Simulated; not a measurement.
CrCoPt2 under changes of volume

One of the cells (13.659 Å³/atom); the others are scaled copies at fixed shape and fractional positions:

```
Pt Co Cr
1.0
     3.81900    0.00000    0.00000
     0.00000    3.81900    0.00000
     0.00000    0.00000    3.74600
Pt Co Cr
2 1 1
Direct
  0.50000 0.00000 0.50000
  0.00000 0.50000 0.50000
  0.50000 0.50000 0.00000
  0.00000 0.00000 0.00000
```

- Program: an electronic-structure code
- Functional: PBE
- Potentials or basis: built-in PAW
- Cutoff: 420 eV (not typed: the program's choice for these potentials)
- k mesh: 7 × 7 × 7
- Occupations: fermi-dirac, width 0.05 eV
- Spin: collinear spin, ferromagnetic start
- Starting moments: [0.0, 0.0, 2.0, 3.0] μB

```tsv
volume (Å³/atom)	energy over the lowest point (meV/atom)	pressure (GPa)	moment (μB per cell)
12.839	?	?	?
13.112	26.62	12.7	1.19
13.385	9.57	7.5	1.19
13.659	1.03	2.8	1.20
13.932	0.00	-1.3	1.20
14.205	5.62	-5.0	1.20
14.478	17.12	-8.2	1.20
```

Task: What does the run at 12.839 Å³/atom give?

Result: Energy over the lowest point 53.23 meV/atom; pressure 18.7 GPa; moment 1.18 μB per cell.

Worked out: A Birch-Murnaghan fit of order 3 (a polynomial in V^(-2/3)) to the other rows has its minimum at 13.83 Å³/atom with B0 = V·E''(V) = 206 GPa and B' = 5.2 at fixed shape and positions, which overstates the stiffness. It gives 53.25 meV/atom at 12.839 Å³/atom, against the run's 53.23, and -dE/dV = 18.7 GPa, against 18.7. A straight line through the other rows of the moment, of slope 0.00837 μB per Å³/atom, extrapolates to 1.19 μB, against the run's 1.18.

Energies are extrapolated to zero smearing.

Caveats: the starting moments weren't kept.

Time and hardware: 7 timed runs behind this (PBE single point; inputs of 4 atoms) took 17 to 28 s of wall time each (median 19 s), on 2 threads of Intel Xeon at 2.7 GHz. Launch command: `dft run input.yaml --threads 2 --pin off --max-ram 5120MiB --backend cpu --events-out ev --progress --plain --runs-dir out`. The hosts were shared, and the program was a development build.
